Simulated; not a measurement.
From the elastic tensor of HfZrC₂ to moduli and sound speeds

Level of theory: DFT PBE, scalar-relativistic, plane waves, PAW. Plane waves to 420 eV; Γ-centred k mesh 14×14×10; Fermi-Dirac smearing of 0.15 eV. No spin polarisation.

Space group P4/mmm (No. 123), tetragonal, a = 3.309 Å, c = 4.680 Å. Zr is surrounded by 6 C at 2.34 Å, 8 Hf at 3.31 Å and 4 Zr at 3.31 Å; around Hf lie 6 C at 2.34 Å, 8 Zr at 3.31 Å and 4 Hf at 3.31 Å; C on its first site has 2 Hf at 2.34 Å and 4 Zr at 2.34 Å; C on its second site is surrounded by 2 Zr at 2.34 Å and 4 Hf at 2.34 Å.

It was relaxed at this level from a Materials Project cell. In a metal, frequencies and elastic constants depend on the k mesh and the smearing, soft modes and shear constants most. Spin–orbit coupling is left out, which matters for heavy elements.

Relaxed-ion constants (GPa, on the Cartesian axes of the calculation):
C11 = 452.5, C12 = 128.7, C13 = 103.0, C22 = 452.5, C23 = 103.0, C33 = 478.7, C44 = 162.0, C55 = 162.0, C66 = 187.5 GPa; the others vanish.

Density 9.516 g/cm³; 4 atoms in 51.26 Å³.

* Bulk modulus, Voigt / Reuss / Hill: 228.1 / 228.1 / 228.1 GPa
* Shear modulus, Voigt / Reuss / Hill: 172.2 / 171.4 / 171.8 GPa
* Young's modulus: 412 GPa
* Poisson ratio: 0.199
* Pugh ratio B/G: 1.33 (under 1.75, the rule of thumb for brittle)
* Universal anisotropy index: 0.03
* Longitudinal and transverse sound speeds: 6931 and 4249 m/s
* Debye temperature from the mean sound speed: 597 K

Cost: the PBE elastic-constant run behind this (4 atoms in its input) took 5.1 min of wall time on one thread of Arm Neoverse V1, with a peak memory of 0.97 GiB. Launch command: `dft run input.yaml --threads 1 --pin off --max-ram 2560MiB --backend cpu --events-out ev --progress --plain --runs-dir out`. The host was shared, so the time is rough. The program was a development build.
